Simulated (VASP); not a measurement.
# MnN (F-43m) in VASP: a series of runs, part 2 of 3

VASP 6.6.1. Earlier steps stand in the parts before.

## (3) Single point, PBE0(alpha), collinear spin, ferromagnetic start

File POSCAR:

```
MnN
1.0
    0.0000000000      2.1154690100      2.1154690100
    2.1154690100      0.0000000000      2.1154690100
    2.1154690100      2.1154690100      0.0000000000
Mn N
1 1
Direct
    0.0000000000      0.0000000000      0.0000000000
    0.7500000000      0.7500000000      0.7500000000
```

File INCAR.step1:

```
PREC = Accurate ; ENCUT = 520
EDIFF = 1E-5 ; ISMEAR = -1
SIGMA = 0.05 ; LREAL = False
LASPH = True ; NELM = 120
ALGO = Normal ; ISIF = 2
LWAVE = True ; LCHARG = False
ISPIN = 2 ; MAGMOM = 4 0
LORBIT = 11 ; LMAXMIX = 4
NBANDS = 20 ; GGA = PE
```

File INCAR.step2:

```
PREC = Accurate ; ENCUT = 520
EDIFF = 1E-7 ; ISMEAR = -1
SIGMA = 0.05 ; LREAL = False
LASPH = True ; NELM = 120
ALGO = Normal ; ISIF = 2
LWAVE = False ; LCHARG = False
ISPIN = 2 ; MAGMOM = 4 0
LORBIT = 11 ; LMAXMIX = 4
GGA = PE ; LHFCALC = True
AEXX = 0.05 ; PRECFOCK = Fast
HFRCUT = -1 ; NBANDS = 20
ISTART = 1
```

File KPOINTS:

```
regular mesh
0
Gamma
  6 6 6
```

Potentials or basis: VASP PAW PBE potentials, release 64 (Mn_pv, N).

Run with:

```bash
$ cat potpaw_PBE.64/Mn_pv/POTCAR potpaw_PBE.64/N/POTCAR > POTCAR
$ cp INCAR.step1 INCAR
$ mpirun -np 1 vasp_std > vasp.out
$ cp INCAR.step2 INCAR
$ mpirun -np 1 vasp_std > vasp.out
```

OUTCAR:

```text
PREC = Accurate
   ENCUT = 520
   EDIFF = 1E-7
   ISMEAR = -1
   LREAL = False
   LASPH = True
   NELM = 120
   ISIF = 2
   ISPIN = 2
   LORBIT = 11
   GGA = PE
   LHFCALC = True
   AEXX = 0.05
   PRECFOCK = Fast
   ISTART = 1

 ion  position               nearest neighbor table
   1  0.000  0.000  0.000-   2 1.83   2 1.83   2 1.83   2 1.83
   2  0.750  0.750  0.750-   1 1.83   1 1.83   1 1.83   1 1.83

  LATTYP: Found a face centered cubic cell.
 ALAT       =     4.2309380200

  Lattice vectors:

 A1 = (   0.0000000000,   2.1154690100,   2.1154690100)
 A2 = (   2.1154690100,   0.0000000000,   2.1154690100)
 A3 = (   2.1154690100,   2.1154690100,   0.0000000000)

Analysis of symmetry for initial positions (statically):
=====================================================================
 Subroutine PRICEL returns:
 Original cell was already a primitive cell.

 Routine SETGRP: Setting up the symmetry group for a
 face centered cubic supercell.

 Subroutine GETGRP returns: Found 24 space group operations
 (whereof 24 operations were pure point group operations)
 out of a pool of 48 trial point group operations.

The static configuration has the point symmetry T_d .

Analysis of symmetry for dynamics (positions and initial velocities):
=====================================================================
 Subroutine PRICEL returns:
 Original cell was already a primitive cell.

 Routine SETGRP: Setting up the symmetry group for a
 face centered cubic supercell.

 Subroutine GETGRP returns: Found 24 space group operations
 (whereof 24 operations were pure point group operations)
 out of a pool of 48 trial point group operations.

The dynamic configuration has the point symmetry T_d .

Analysis of structural, dynamic, and magnetic symmetry:
=====================================================================
 Subroutine PRICEL returns:
 Original cell was already a primitive cell.

 Routine SETGRP: Setting up the symmetry group for a
 face centered cubic supercell.

 Subroutine GETGRP returns: Found 24 space group operations
 (whereof 24 operations were pure point group operations)
 out of a pool of 48 trial point group operations.

The overall configuration has the point symmetry T_d .

 Subroutine INISYM returns: Found 24 space group operations
 (whereof 24 operations are pure point group operations),
 and found     1 'primitive' translations

----------------------------------------------------------------------------------------

                                     Primitive cell

  volume of cell :      18.9343

  direct lattice vectors                    reciprocal lattice vectors
     0.000000000  2.115469010  2.115469010    -0.236354207  0.236354207  0.236354207
     2.115469010  0.000000000  2.115469010     0.236354207 -0.236354207  0.236354207
     2.115469010  2.115469010  0.000000000     0.236354207  0.236354207 -0.236354207

  length of vectors
     2.991724965  2.991724965  2.991724965     0.409377495  0.409377495  0.409377495

  position of ions in fractional coordinates (direct lattice)
     0.000000000  0.000000000  0.000000000
     0.750000000  0.750000000  0.750000000

[... 67 lines left out ...]
   EDIFF  = 0.1E-06   stopping-criterion for ELM
   LREAL  =      F    real-space projection
   EDIFFG = 0.1E-05   stopping-criterion for IOM
   NSW    =      0    number of steps for IOM
   IBRION =     -1    ionic relax: 0-MD 1-quasi-New 2-CG
   NFREE  =      0    steps in history (QN), initial steepest desc. (CG)
   ISIF   =      2    stress and relaxation
   ISYM   =      3    0-nonsym 1-usesym 2-fastsym
   POTIM  = 0.5000    time-step for ionic-motion
   TEBEG  =    0.0;   TEEND  =   0.0 temperature during run
   PSTRESS=    0.0 pullay stress
   NELECT =      18.0000    total number of electrons
   NUPDOWN=      -1.0000    fix difference up-down
   EMIN   =  10.00;   EMAX   =-10.00  energy-range for DOS
   EFERMI =   0.00;   METHOD = LEGACY
   ISMEAR =    -1;   SIGMA  =   0.05  broadening in eV -4-tet -1-fermi 0-gaus
   EFERMI_NEDOS =   21; number of points for ismear=-14 and -15
   IALGO  =     38    algorithm
   IMIX   =      1    mixing-type and parameters
     AMIX     =   0.40;   BMIX     =  1.00
     AMIX_MAG =   1.60;   BMIX_MAG =  1.00
  volume/ion in A,a.u.               =       9.47        63.89
  Fermi-wavevector in a.u.,A,eV,Ry     =   1.609715  3.041920 35.255178  2.591182
  Thomas-Fermi vector in A             =   2.705381
   LORBIT       =     11    0 simple, 1 ext, 2 COOP (PROOUT), +10 PAW based schemes
   GGA     = PE    functional components
   LHFCALC =     T    Hartree Fock is set to
   PRECFOCK=fast      Normal, Fast or Accurate (Low or Medium for compatibility)
   ENCUT4O =  -1.0   cutoff for four orbital integrals eV
   NKREDX  =     1    reduce k-point grid by
   NKREDY  =     1    reduce k-point grid by
   NKREDZ  =     1    reduce k-point grid by
   AEXX    =    0.0500 exact exchange contribution
   HFSCREEN=    0.0000 screening length (either q_TF or 0.3 A-1)
   HFSCREENC=   0.0000 screening length for correlation (either q_TF or 0.3 A-1)
   ENCUTFOCK=  -1.0 apply spherical cutoff to Coloumb kernel
   IVDW    =     0    specifies the selected vdW correction
   LEPSILON=     F    determine dielectric tensor
   LRPA    =     F    only Hartree local field effects (RPA)
 spin polarized calculation
  energy-cutoff  :      520.00
  volume of cell :       18.93
 maximum number of plane-waves:       531
 NGX is ok and might be reduce to    24
  NGX = 14; NGY = 14; NGZ = 14

 number of electron      17.9999987 magnetization       1.3941671

 Free energy of the ion-electron system (eV)
  ---------------------------------------------------
  ext. energy  EPLUGINS =         0.00000000
  ---------------------------------------------------
  free energy    TOTEN  =       -19.05413316 eV

  energy without entropy =      -19.04776557  energy(sigma->0) =      -19.05094937

 E-fermi :   8.7253     XC(G=0): -12.2002

 val. band max:        8.5943025624   @ k =   0.3333   0.0000   0.0000
 cond. band min:       8.7956105357   @ k =  -0.3333   0.1667   0.0000
 fundamental gap:      0.2013079734
 Fermi energy:         8.7252983604

 spin component 1

 k-point     1 :       0.0000    0.0000    0.0000
  band No.  band energies     occupation
      1     -41.5943      1.00000
      2     -41.5943      1.00000
      3     -41.5943      1.00000
      4      -9.1658      1.00000
      5       2.1305      1.00000
      6       2.1305      1.00000
[... 344 lines left out ...]
      6       3.3032      1.00000
[... 12 lines left out ...]
     19      35.8835      0.00000
     20      37.0893      0.00000
 Fermi energy:         8.7252983604

 spin component 2

 k-point     1 :       0.0000    0.0000    0.0000
  band No.  band energies     occupation
      1     -39.9919      1.00000
      2     -39.9919      1.00000
      3     -39.9919      1.00000
      4      -9.1232      1.00000
      5       2.5753      1.00000
      6       2.5753      1.00000
[... 357 lines left out ...]
     19      36.0327      0.00000
     20      37.2804      0.00000

------------------------ aborting loop because EDIFF is reached ----------------------------------------

  FORCE on cell =-STRESS in cart. coord.  units (eV):
  Direction    XX          YY          ZZ          XY          YZ          ZX
  --------------------------------------------------------------------------------------
  -------------------------------------------------------------------------------------
  Total        1.1700975      1.1700975      1.1700975     -0.0000000      0.0000000     -0.0000000
  in kB       99.0108188     99.0108188     99.0108188     -0.0000000      0.0000000     -0.0000000
  external PRESSURE =      99.0108188 kB  Pullay stress =       0.0000000 kB

 VOLUME and BASIS-vectors are now :
 -----------------------------------------------------------------------------
  energy-cutoff  :      520.00
  volume of cell :       18.93
      direct lattice vectors                 reciprocal lattice vectors
     0.000000000  2.115469010  2.115469010    -0.236354207  0.236354207  0.236354207
     2.115469010  0.000000000  2.115469010     0.236354207 -0.236354207  0.236354207
     2.115469010  2.115469010  0.000000000     0.236354207  0.236354207 -0.236354207

 POSITION                                       TOTAL-FORCE (eV/Angst)
 -----------------------------------------------------------------------------------
      0.00000      0.00000      0.00000         0.000000     -0.000000     -0.000000
      3.17320      3.17320      3.17320        -0.000000      0.000000      0.000000
 -----------------------------------------------------------------------------------
    total drift:                               -0.000001      0.000001     -0.000000

  FREE ENERGIE OF THE ION-ELECTRON SYSTEM (eV)
  ---------------------------------------------------
  free  energy   TOTEN  =       -19.0541331642 eV

  energy  without entropy=      -19.0477655667  energy(sigma->0) =      -19.05094937

 total charge

# of ion       s       p       d       tot
------------------------------------------
    1        0.401   6.446   5.284  12.131
    2        1.268   2.510   0.000   3.778
--------------------------------------------------
tot          1.669   8.956   5.284  15.909

 magnetization (x)

# of ion       s       p       d       tot
------------------------------------------
    1        0.028   0.012   1.364   1.404
    2       -0.003  -0.027   0.000  -0.030
--------------------------------------------------
tot          0.025  -0.015   1.364   1.374
```

Run time: 57 min. Hardware: 1 thread of Intel Xeon Platinum 8375C at 2.90GHz (Ice Lake), shared host; peak memory 0.16 GiB.

What came out:

```
Free energy                                           : -19.0541 eV
Pressure                                              : 9.9 GPa
Band gap on the k mesh                                : none (metal or under the smearing width)
Net moment                                            : 1.39 μB per cell
Site moments                                          : Mn +1.40; N -0.03 μB
Valence electrons inside the program's atomic spheres : Mn 12.13; N 3.78
```

Caveat: the k mesh is coarse (spacing up to 0.43 Å⁻¹), so the values aren't converged, least of all with exact exchange; the PAW data sets were made with another functional, which shifts forces and pressure a little; a cell with one magnetic atom can't hold antiferromagnetic order, which such compounds often take.

## (4) Single point, PBE0(alpha), collinear spin, ferromagnetic start

POSCAR is that of step 3.

INCAR.step1 is that of step 3.

Changes to INCAR.step2 since step 3:

```diff
@@ -9,3 +9,3 @@
 GGA = PE ; LHFCALC = True
-AEXX = 0.05 ; PRECFOCK = Fast
+AEXX = 0.1 ; PRECFOCK = Fast
 HFRCUT = -1 ; NBANDS = 20
```

KPOINTS is that of step 3.

Run with:

```bash
$ cat potpaw_PBE.64/Mn_pv/POTCAR potpaw_PBE.64/N/POTCAR > POTCAR
$ cp INCAR.step1 INCAR
$ mpirun -np 1 vasp_std > vasp.out
$ cp INCAR.step2 INCAR
$ mpirun -np 1 vasp_std > vasp.out
```

Run time: 39 min. Hardware: 1 thread of Intel Xeon Platinum 8375C at 2.90GHz (Ice Lake), shared host; peak memory 0.16 GiB.

The run converged. Its results:

```
Free energy                                           : -20.2316 eV
Pressure                                              : 7.9 GPa
Band gap on the k mesh                                : none (metal or under the smearing width)
Net moment                                            : 1.40 μB per cell
Site moments                                          : Mn +1.43; N -0.04 μB
Valence electrons inside the program's atomic spheres : Mn 12.13; N 3.78
```

Levels at points of the mesh, in eV from the Fermi level:
Spin up:
```tsv
k point	band 7	band 8	band 9	band 10	band 11	band 12	band 13	band 14
(0.00, 0.00, 0.00)	-7.04	-2.96	-2.96	3.65	4.44	4.44	4.44	16.47
(0.50, 0.00, 0.00)	-6.57	-2.40	-2.40	-1.04	2.56	2.56	8.68	10.66
(0.50, 0.50, 0.00)	-5.13	-3.08	-2.30	-0.77	0.28	0.28	8.35	12.44
```
Spin down:
```tsv
k point	band 6	band 7	band 8	band 9	band 10	band 11
(0.00, 0.00, 0.00)	-6.57	-6.57	-0.33	-0.33	3.75	5.17
(0.50, 0.00, 0.00)	-5.96	-5.96	0.37	0.37	0.49	3.41
(0.50, 0.50, 0.00)	-4.87	-4.87	-2.26	1.01	1.40	1.40
```

Caveat: the k mesh is coarse (spacing up to 0.43 Å⁻¹), so the values aren't converged, least of all with exact exchange; the PAW data sets were made with another functional, which shifts forces and pressure a little; a cell with one magnetic atom can't hold antiferromagnetic order, which such compounds often take.

## (5) Single point, PBE0(alpha), collinear spin, ferromagnetic start

POSCAR is that of step 4.

INCAR.step1 is that of step 4.

Changes to INCAR.step2 since step 4:

```diff
@@ -9,3 +9,3 @@
 GGA = PE ; LHFCALC = True
-AEXX = 0.1 ; PRECFOCK = Fast
+AEXX = 0.15 ; PRECFOCK = Fast
 HFRCUT = -1 ; NBANDS = 20
```

KPOINTS is that of step 4.

Run with:

```bash
$ cat potpaw_PBE.64/Mn_pv/POTCAR potpaw_PBE.64/N/POTCAR > POTCAR
$ cp INCAR.step1 INCAR
$ mpirun -np 1 vasp_std > vasp.out
$ cp INCAR.step2 INCAR
$ mpirun -np 1 vasp_std > vasp.out
```

Wall time 39 min (1 thread of Intel Xeon Platinum 8375C at 2.90GHz (Ice Lake), shared host); peak memory 0.16 GiB.

Results (log left out):

```yaml
Free_energy: -21.4268 eV
Pressure: 5.8 GPa
Band_gap_on_the_k_mesh: none (metal or under the smearing width)
Net_moment: 1.40 μB per cell
Site_moments: Mn +1.44; N -0.04 μB
Valence_electrons_inside_the_program's_atomic_spheres: Mn 12.13; N 3.78
```

Levels at points of the mesh, in eV from the Fermi level:
Spin up:
```
           k point  band 7  band 8  band 9  band 10  band 11  band 12  band 13  band 14
(0.00, 0.00, 0.00)   -7.48   -3.64   -3.64     3.72     4.59     4.59     4.59    16.62
(0.50, 0.00, 0.00)   -7.05   -2.99   -2.99    -1.28     2.61     2.61     8.79    10.84
(0.50, 0.50, 0.00)   -5.52   -3.37   -2.98    -1.26     0.27     0.27     8.49    12.54
```
Spin down:
| k point | band 6 | band 7 | band 8 | band 9 | band 10 | band 11 |
| --- | --- | --- | --- | --- | --- | --- |
| (0.00, 0.00, 0.00) | -6.99 | -6.99 | -0.47 | -0.47 | 3.80 | 5.34 |
| (0.50, 0.00, 0.00) | -6.37 | -6.37 | 0.42 | 0.42 | 0.52 | 3.52 |
| (0.50, 0.50, 0.00) | -5.26 | -5.26 | -2.52 | 1.16 | 1.46 | 1.46 |

Caveat: the k mesh is coarse (spacing up to 0.43 Å⁻¹), so the values aren't converged, least of all with exact exchange; the PAW data sets were made with another functional, which shifts forces and pressure a little; a cell with one magnetic atom can't hold antiferromagnetic order, which such compounds often take.

(Part 2 of 3 ends here.)
